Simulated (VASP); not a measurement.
# MgF2 (Pa-3) in VASP: further runs

The runs below take MgF2 through electric field gradients, with PBE, r2SCAN.

Program: VASP 6.6.1. These are calculated values, not measurements. Logs are shortened: lines on timing, memory, paths and dates and some standing lists are left out, and cuts for length are marked.

**1. The crystal as given**

The structure is cubic, space group Pa-3 (No. 205). Conventional cell: a = 5.012 Å, b = 5.012 Å, c = 5.012 Å, α = 90.00°, β = 90.00°, γ = 90.00°. Mg (site symmetry -3) has 6 F at 2.05 Å as nearest neighbours. F (site symmetry 3) is surrounded by 3 Mg at 2.05 Å.

The cell comes from a database or a generator and needn't be the stable form of this composition.

**2. Electric field gradients, PBE**

Contents of INCAR:

```
PREC     = Accurate       # precision mode
ENCUT    = 520            # plane-wave cutoff, eV
EDIFF    = 1E-8           # SCF threshold, eV
ISMEAR   = -1             # smearing method
SIGMA    = 0.02           # smearing width, eV
LREAL    = F              # projectors in reciprocal space
LASPH    = T              # aspherical terms in the spheres
NELM     = 60             # most SCF steps
ALGO     = Normal         # electronic algorithm
ISIF     = 2              # what is computed and relaxed
LWAVE    = F              # write WAVECAR
LCHARG   = F              # write CHGCAR
GGA      = PE             # functional
LEFG     = T            
NBANDS   = 44             # bands
```

Contents of KPOINTS:

```
Automatic mesh
0
Gamma
  5 5 5
```

Contents of POSCAR:

```
MgF2
1.0
    5.0123390000      0.0000000000      0.0000000000
    0.0000000000      5.0123390000      0.0000000000
    0.0000000000      0.0000000000      5.0123390000
Mg F
4 8
Direct
    0.0000000000      0.5000000000      0.5000000000
    0.5000000000      0.5000000000      0.0000000000
    0.5000000000      0.0000000000      0.5000000000
    0.0000000000      0.0000000000      0.0000000000
    0.3399270000      0.1600730000      0.8399270000
    0.1600730000      0.8399270000      0.3399270000
    0.8399270000      0.3399270000      0.1600730000
    0.6600730000      0.6600730000      0.6600730000
    0.3399270000      0.3399270000      0.3399270000
    0.1600730000      0.6600730000      0.8399270000
    0.8399270000      0.1600730000      0.6600730000
    0.6600730000      0.8399270000      0.1600730000
```

Potentials or basis: VASP PAW PBE potentials, release 64 (Mg, F).

Command:

```sh
> cat potpaw_PBE.64/Mg/POTCAR potpaw_PBE.64/F/POTCAR > POTCAR
> mpirun -np 1 vasp_std > vasp.out
```

OUTCAR:

```text
PREC = Accurate
   ENCUT = 520
   EDIFF = 1E-8
   ISMEAR = -1
   LREAL = F
   LASPH = T
   NELM = 60
   ISIF = 2
   GGA = PE

 ion  position               nearest neighbor table
   1  0.000  0.500  0.500-   7 2.05  10 2.05   8 2.05   9 2.05   6 2.05  11 2.05   2 3.54   3 3.54
                             4 3.54   2 3.54   4 3.54   3 3.54   4 3.54   4 3.54   2 3.54   3 3.54
   2  0.500  0.500  0.000-   8 2.05   9 2.05   5 2.05   7 2.05  10 2.05  12 2.05   1 3.54   3 3.54
                             4 3.54   1 3.54   3 3.54   3 3.54   4 3.54   3 3.54   1 3.54   4 3.54
   3  0.500  0.000  0.500-   5 2.05  12 2.05   8 2.05   9 2.05  11 2.05   6 2.05   1 3.54   2 3.54
                             4 3.54   2 3.54   4 3.54   1 3.54   2 3.54   2 3.54   1 3.54   4 3.54
   4  0.000  0.000  0.000-   6 2.05  11 2.05   7 2.05  10 2.05   5 2.05  12 2.05   1 3.54   2 3.54
                             3 3.54   1 3.54   3 3.54   1 3.54   2 3.54   1 3.54   2 3.54   3 3.54
   5  0.340  0.160  0.840-   3 2.05   2 2.05   4 2.05
   6  0.160  0.840  0.340-   4 2.05   3 2.05   1 2.05
   7  0.840  0.340  0.160-   1 2.05   2 2.05   4 2.05
   8  0.660  0.660  0.660-   2 2.05   1 2.05   3 2.05
   9  0.340  0.340  0.340-   2 2.05   1 2.05   3 2.05
  10  0.160  0.660  0.840-   1 2.05   2 2.05   4 2.05
  11  0.840  0.160  0.660-   4 2.05   3 2.05   1 2.05
  12  0.660  0.840  0.160-   3 2.05   2 2.05   4 2.05

  LATTYP: Found a simple cubic cell.
 ALAT       =     5.0123390000

  Lattice vectors:

 A1 = (   5.0123390000,   0.0000000000,   0.0000000000)
 A2 = (   0.0000000000,   5.0123390000,   0.0000000000)
 A3 = (   0.0000000000,   0.0000000000,   5.0123390000)

Analysis of symmetry for initial positions (statically):
=====================================================================
 Subroutine PRICEL returns:
 Original cell was already a primitive cell.

 Routine SETGRP: Setting up the symmetry group for a
 simple cubic supercell.

 Subroutine GETGRP returns: Found 24 space group operations
 (whereof  6 operations were pure point group operations)
 out of a pool of 48 trial point group operations.

The static configuration has the point symmetry S_6 .
 The point group associated with its full space group is T_h .

Analysis of symmetry for dynamics (positions and initial velocities):
=====================================================================
 Subroutine PRICEL returns:
 Original cell was already a primitive cell.

 Routine SETGRP: Setting up the symmetry group for a
 simple cubic supercell.
[... 701 lines left out ...]
     0.000000000  5.012339000  0.000000000     0.000000000  0.199507655  0.000000000
     0.000000000  0.000000000  5.012339000     0.000000000  0.000000000  0.199507655

 POSITION                                       TOTAL-FORCE (eV/Angst)
 -----------------------------------------------------------------------------------
      0.00000      2.50617      2.50617        -0.000000      0.000000     -0.000000
      2.50617      2.50617      0.00000        -0.000000      0.000000     -0.000000
      2.50617      0.00000      2.50617        -0.000000      0.000000     -0.000000
      0.00000      0.00000      0.00000        -0.000000      0.000000     -0.000000
      1.70383      0.80234      4.21000        -0.002021      0.002021     -0.002021
      0.80234      4.21000      1.70383         0.002021     -0.002021     -0.002021
      4.21000      1.70383      0.80234        -0.002021     -0.002021      0.002021
      3.30851      3.30851      3.30851         0.002021      0.002021      0.002021
      1.70383      1.70383      1.70383        -0.002021     -0.002021     -0.002021
      0.80234      3.30851      4.21000         0.002021      0.002021     -0.002021
      4.21000      0.80234      3.30851        -0.002021      0.002021      0.002021
      3.30851      4.21000      0.80234         0.002021     -0.002021      0.002021
 -----------------------------------------------------------------------------------
    total drift:                                0.000000      0.000000     -0.000000

  FREE ENERGIE OF THE ION-ELECTRON SYSTEM (eV)
  ---------------------------------------------------
  free  energy   TOTEN  =       -62.2695017078 eV

  energy  without entropy=      -62.2695017078  energy(sigma->0) =      -62.26950171

 Electric field gradients (V/A^2)
---------------------------------------------------------------------
 ion       V_xx      V_yy      V_zz      V_xy      V_xz      V_yz
---------------------------------------------------------------------
   1       0.000    -0.000     0.000    -5.060     5.060    -5.060
   2      -0.000     0.000     0.000    -5.060    -5.060     5.060
   3      -0.000     0.000     0.000     5.060    -5.060    -5.060
   4      -0.000    -0.000     0.000     5.060     5.060     5.060
   5       0.000    -0.000     0.000    25.264   -25.264    25.264
   6       0.000    -0.000     0.000    25.264    25.264   -25.264
   7       0.000    -0.000     0.000   -25.264    25.264    25.264
   8       0.000    -0.000     0.000   -25.264   -25.264   -25.264
   9       0.000    -0.000     0.000   -25.264   -25.264   -25.264
  10       0.000    -0.000     0.000   -25.264    25.264    25.264
  11       0.000    -0.000     0.000    25.264    25.264   -25.264
  12       0.000    -0.000     0.000    25.264   -25.264    25.264
---------------------------------------------------------------------

 Electric field gradients after diagonalization (V/A^2)
 (convention: |V_zz| > |V_xx| > |V_yy|)
----------------------------------------------------------------------
 ion       V_xx      V_yy      V_zz     asymmetry (V_yy - V_xx)/ V_zz
----------------------------------------------------------------------
   1      -5.060    -5.060    10.120       0.000
   2      -5.060    -5.060    10.120       0.000
   3      -5.060    -5.060    10.120       0.000
   4      -5.060    -5.060    10.120       0.000
   5      25.264    25.264   -50.528       0.000
   6      25.264    25.264   -50.528       0.000
   7      25.264    25.264   -50.528       0.000
   8      25.264    25.264   -50.528       0.000
   9      25.264    25.264   -50.528       0.000
  10      25.264    25.264   -50.528       0.000
  11      25.264    25.264   -50.528       0.000
  12      25.264    25.264   -50.528       0.000
----------------------------------------------------------------------

           NMR quadrupolar parameters

 Cq : quadrupolar parameter    Cq=e*Q*V_zz/h
 eta: asymmetry parameters     (V_yy - V_xx)/ V_zz
 Q  : nuclear electric quadrupole moment in mb (millibarn)
----------------------------------------------------------------------
 ion       Cq(MHz)       eta       Q (mb)
----------------------------------------------------------------------
   1       0.024       0.000       1.000
   2       0.024       0.000       1.000
   3       0.024       0.000       1.000
   4       0.024       0.000       1.000
   5      -0.122       0.000       1.000
   6      -0.122       0.000       1.000
   7      -0.122       0.000       1.000
   8      -0.122       0.000       1.000
   9      -0.122       0.000       1.000
  10      -0.122       0.000       1.000
  11      -0.122       0.000       1.000
  12      -0.122       0.000       1.000
----------------------------------------------------------------------
```

It took 34 s on 1 thread of Intel Xeon Platinum 8559C (Emerald Rapids), shared host; peak memory 0.24 GiB.

What came out:

```
Free energy            : -62.2695 eV
Pressure               : -0.7 GPa
Largest force          : 0.004 eV/Å
Band gap on the k mesh : 6.69 eV, direct
```

Forces in eV/Å, atoms in the order of the input:
```
Mg   0.000  0.000  0.000
Mg   0.000  0.000  0.000
Mg   0.000  0.000  0.000
Mg   0.000  0.000  0.000
F   -0.002  0.002 -0.002
F    0.002 -0.002 -0.002
F   -0.002 -0.002  0.002
F    0.002  0.002  0.002
F   -0.002 -0.002 -0.002
F    0.002  0.002 -0.002
F   -0.002  0.002  0.002
F    0.002 -0.002  0.002
```

Levels at points of the mesh, in eV from the valence-band top:
| k point | band 29 | band 30 | band 31 | band 32 | band 33 | band 34 | band 35 | band 36 |
| --- | --- | --- | --- | --- | --- | --- | --- | --- |
| (0.00, 0.00, 0.00) | -0.25 | 0.00 | 0.00 | 0.00 | 6.69 | 12.36 | 12.36 | 12.36 |

Electric field gradients, principal values (V/Å²):
```tsv
atom	Vxx	Vyy	Vzz
1 Mg	-5.060	-5.060	10.120
2 Mg	-5.060	-5.060	10.120
3 Mg	-5.060	-5.060	10.120
4 Mg	-5.060	-5.060	10.120
5 F	25.264	25.264	-50.528
6 F	25.264	25.264	-50.528
7 F	25.264	25.264	-50.528
8 F	25.264	25.264	-50.528
9 F	25.264	25.264	-50.528
10 F	25.264	25.264	-50.528
11 F	25.264	25.264	-50.528
12 F	25.264	25.264	-50.528
```

Caveat: an odd mesh through Γ misses points on the zone boundary, where band edges often lie.

**3. Electric field gradients, r2SCAN**

POSCAR is that of step 2.

Contents of INCAR.step1:

```
PREC = Accurate
ENCUT = 520
ISMEAR = -1
SIGMA = 0.02
LREAL = F
LASPH = T
NELM = 60
NBANDS = 44
GGA = PE
ALGO = Normal
EDIFF = 1E-4
LWAVE = T
LCHARG = F
```

Contents of INCAR.step2:

```
PREC = Accurate
ENCUT = 520
EDIFF = 1E-8
ISMEAR = -1
SIGMA = 0.02
LREAL = F
LASPH = T
NELM = 60
ALGO = Normal
ISIF = 2
LWAVE = F
LCHARG = F
METAGGA = R2SCAN
LMIXTAU = T
LEFG = T
NBANDS = 44
ISTART = 1
```

Contents of KPOINTS:

```
regular mesh
0
Gamma
  5 5 5
```

Potentials or basis: VASP PAW PBE potentials, release 64 (Mg, F).

Command:

```sh
> cat potpaw_PBE.64/Mg/POTCAR potpaw_PBE.64/F/POTCAR > POTCAR
> cp INCAR.step1 INCAR
> mpirun -np 1 vasp_std > vasp.out
> cp INCAR.step2 INCAR
> mpirun -np 1 vasp_std > vasp.out
```

OUTCAR:

```text
PREC = Accurate
   ENCUT = 520
   EDIFF = 1E-8
   ISMEAR = -1
   LREAL = F
   LASPH = T
   NELM = 60
   ISIF = 2
   METAGGA = R2SCAN
   ISTART = 1

 ion  position               nearest neighbor table
   1  0.000  0.500  0.500-   7 2.05  10 2.05   8 2.05   9 2.05   6 2.05  11 2.05   2 3.54   3 3.54
                             4 3.54   2 3.54   4 3.54   3 3.54   4 3.54   4 3.54   2 3.54   3 3.54
   2  0.500  0.500  0.000-   8 2.05   9 2.05   5 2.05   7 2.05  10 2.05  12 2.05   1 3.54   3 3.54
                             4 3.54   1 3.54   3 3.54   3 3.54   4 3.54   3 3.54   1 3.54   4 3.54
   3  0.500  0.000  0.500-   5 2.05  12 2.05   8 2.05   9 2.05  11 2.05   6 2.05   1 3.54   2 3.54
                             4 3.54   2 3.54   4 3.54   1 3.54   2 3.54   2 3.54   1 3.54   4 3.54
   4  0.000  0.000  0.000-   6 2.05  11 2.05   7 2.05  10 2.05   5 2.05  12 2.05   1 3.54   2 3.54
                             3 3.54   1 3.54   3 3.54   1 3.54   2 3.54   1 3.54   2 3.54   3 3.54
   5  0.340  0.160  0.840-   3 2.05   2 2.05   4 2.05
   6  0.160  0.840  0.340-   4 2.05   3 2.05   1 2.05
   7  0.840  0.340  0.160-   1 2.05   2 2.05   4 2.05
   8  0.660  0.660  0.660-   2 2.05   1 2.05   3 2.05
   9  0.340  0.340  0.340-   2 2.05   1 2.05   3 2.05
  10  0.160  0.660  0.840-   1 2.05   2 2.05   4 2.05
  11  0.840  0.160  0.660-   4 2.05   3 2.05   1 2.05
  12  0.660  0.840  0.160-   3 2.05   2 2.05   4 2.05

  LATTYP: Found a simple cubic cell.
 ALAT       =     5.0123390000

  Lattice vectors:

 A1 = (   5.0123390000,   0.0000000000,   0.0000000000)
 A2 = (   0.0000000000,   5.0123390000,   0.0000000000)
 A3 = (   0.0000000000,   0.0000000000,   5.0123390000)

Analysis of symmetry for initial positions (statically):
=====================================================================
 Subroutine PRICEL returns:
 Original cell was already a primitive cell.

 Routine SETGRP: Setting up the symmetry group for a
 simple cubic supercell.

 Subroutine GETGRP returns: Found 24 space group operations
[... 726 lines left out ...]
      3.30851      3.30851      3.30851         0.007973      0.007973      0.007973
      1.70383      1.70383      1.70383        -0.007973     -0.007973     -0.007973
      0.80234      3.30851      4.21000         0.007973      0.007973     -0.007973
      4.21000      0.80234      3.30851        -0.007973      0.007973      0.007973
      3.30851      4.21000      0.80234         0.007973     -0.007973      0.007973
 -----------------------------------------------------------------------------------
    total drift:                                0.000000      0.000000     -0.000000

  FREE ENERGIE OF THE ION-ELECTRON SYSTEM (eV)
  ---------------------------------------------------
  free  energy   TOTEN  =       -86.8482627717 eV

  energy  without entropy=      -86.8482627717  energy(sigma->0) =      -86.84826277

 Electric field gradients (V/A^2)
---------------------------------------------------------------------
 ion       V_xx      V_yy      V_zz      V_xy      V_xz      V_yz
---------------------------------------------------------------------
   1       0.000    -0.000    -0.000    -4.844     4.844    -4.844
   2      -0.000     0.000    -0.000    -4.844    -4.844     4.844
   3      -0.000     0.000    -0.000     4.844    -4.844    -4.844
   4       0.000    -0.000    -0.000     4.844     4.844     4.844
   5      -0.000    -0.000    -0.000    24.737   -24.737    24.737
   6      -0.000    -0.000    -0.000    24.737    24.737   -24.737
   7      -0.000    -0.000    -0.000   -24.737    24.737    24.737
   8      -0.000    -0.000    -0.000   -24.737   -24.737   -24.737
   9      -0.000    -0.000    -0.000   -24.737   -24.737   -24.737
  10      -0.000    -0.000    -0.000   -24.737    24.737    24.737
  11      -0.000    -0.000    -0.000    24.737    24.737   -24.737
  12      -0.000    -0.000    -0.000    24.737   -24.737    24.737
---------------------------------------------------------------------

 Electric field gradients after diagonalization (V/A^2)
 (convention: |V_zz| > |V_xx| > |V_yy|)
----------------------------------------------------------------------
 ion       V_xx      V_yy      V_zz     asymmetry (V_yy - V_xx)/ V_zz
----------------------------------------------------------------------
   1      -4.844    -4.844     9.687       0.000
   2      -4.844    -4.844     9.687       0.000
   3      -4.844    -4.844     9.687       0.000
   4      -4.844    -4.844     9.687       0.000
   5      24.737    24.737   -49.474       0.000
   6      24.737    24.737   -49.474       0.000
   7      24.737    24.737   -49.474       0.000
   8      24.737    24.737   -49.474       0.000
   9      24.737    24.737   -49.474       0.000
  10      24.737    24.737   -49.474       0.000
  11      24.737    24.737   -49.474       0.000
  12      24.737    24.737   -49.474       0.000
----------------------------------------------------------------------

           NMR quadrupolar parameters

 Cq : quadrupolar parameter    Cq=e*Q*V_zz/h
 eta: asymmetry parameters     (V_yy - V_xx)/ V_zz
 Q  : nuclear electric quadrupole moment in mb (millibarn)
----------------------------------------------------------------------
 ion       Cq(MHz)       eta       Q (mb)
----------------------------------------------------------------------
   1       0.023       0.000       1.000
   2       0.023       0.000       1.000
   3       0.023       0.000       1.000
   4       0.023       0.000       1.000
   5      -0.120       0.000       1.000
   6      -0.120       0.000       1.000
   7      -0.120       0.000       1.000
   8      -0.120       0.000       1.000
   9      -0.120       0.000       1.000
  10      -0.120       0.000       1.000
  11      -0.120       0.000       1.000
  12      -0.120       0.000       1.000
----------------------------------------------------------------------
```

OUTCAR.step1:

```text
PREC = Accurate
   ENCUT = 520
   ISMEAR = -1
   LREAL = F
   LASPH = T
[... 767 lines left out ...]
      1.70383      1.70383      1.70383        -0.002151     -0.002151     -0.002151
      0.80234      3.30851      4.21000         0.002151      0.002151     -0.002151
      4.21000      0.80234      3.30851        -0.002151      0.002151      0.002151
      3.30851      4.21000      0.80234         0.002151     -0.002151      0.002151
 -----------------------------------------------------------------------------------
    total drift:                                0.000000      0.000000     -0.000000

  FREE ENERGIE OF THE ION-ELECTRON SYSTEM (eV)
  ---------------------------------------------------
  free  energy   TOTEN  =       -62.2695012268 eV

  energy  without entropy=      -62.2695012268  energy(sigma->0) =      -62.26950123
```

OSZICAR.step1:

```text
N       E                     dE             d eps       ncg     rms          rms(c)
DAV:   1     0.387778795989E+03    0.38778E+03   -0.35951E+04  1008   0.138E+03
DAV:   2    -0.482977452232E+02   -0.43608E+03   -0.42513E+03  1208   0.326E+02
DAV:   3    -0.673759473169E+02   -0.19078E+02   -0.19019E+02  1156   0.672E+01
DAV:   4    -0.674924660490E+02   -0.11652E+00   -0.11647E+00  1152   0.610E+00
DAV:   5    -0.674930982056E+02   -0.63216E-03   -0.63196E-03  1136   0.447E-01    0.141E+01
DAV:   6    -0.622108514481E+02    0.52822E+01   -0.19017E+01  1152   0.231E+01    0.424E+00
DAV:   7    -0.622265514631E+02   -0.15700E-01   -0.24224E-01  1048   0.242E+00    0.271E+00
DAV:   8    -0.622683926032E+02   -0.41841E-01   -0.12930E-01  1076   0.264E+00    0.301E-01
DAV:   9    -0.622689528753E+02   -0.56027E-03   -0.68464E-03  1196   0.427E-01    0.112E-01
DAV:  10    -0.622695007889E+02   -0.54791E-03   -0.54671E-04   988   0.145E-01    0.230E-02
DAV:  11    -0.622695012268E+02   -0.43797E-06   -0.57393E-05   732   0.449E-02
   1 F= -.62269501E+02 E0= -.62269501E+02  d E =-.514650E-11
```

It took 2.2 min on 1 thread of Intel Xeon Platinum 8559C (Emerald Rapids), shared host; peak memory 0.26 GiB.

What came out:

```yaml
Free_energy: -86.8483 eV
Pressure: -6.1 GPa
Largest_force: 0.014 eV/Å
Band_gap_on_the_k_mesh: 7.62 eV, direct
```

Forces on the atoms (eV/Å):
```
Mg   0.000  0.000  0.000
Mg   0.000  0.000  0.000
Mg   0.000  0.000  0.000
Mg   0.000  0.000  0.000
F   -0.008  0.008 -0.008
F    0.008 -0.008 -0.008
F   -0.008 -0.008  0.008
F    0.008  0.008  0.008
F   -0.008 -0.008 -0.008
F    0.008  0.008 -0.008
F   -0.008  0.008  0.008
F    0.008 -0.008  0.008
```

Electric field gradients, principal values (V/Å²):
```tsv
atom	Vxx	Vyy	Vzz
1 Mg	-4.844	-4.844	9.687
2 Mg	-4.844	-4.844	9.687
3 Mg	-4.844	-4.844	9.687
4 Mg	-4.844	-4.844	9.687
5 F	24.737	24.737	-49.474
6 F	24.737	24.737	-49.474
7 F	24.737	24.737	-49.474
8 F	24.737	24.737	-49.474
9 F	24.737	24.737	-49.474
10 F	24.737	24.737	-49.474
11 F	24.737	24.737	-49.474
12 F	24.737	24.737	-49.474
```

Caveat: the PAW data sets were made with another functional, which shifts forces and pressure a little; an odd mesh through Γ misses points on the zone boundary, where band edges often lie. r2SCAN opens gaps a little over a GGA but as a rule still falls short of measured ones.
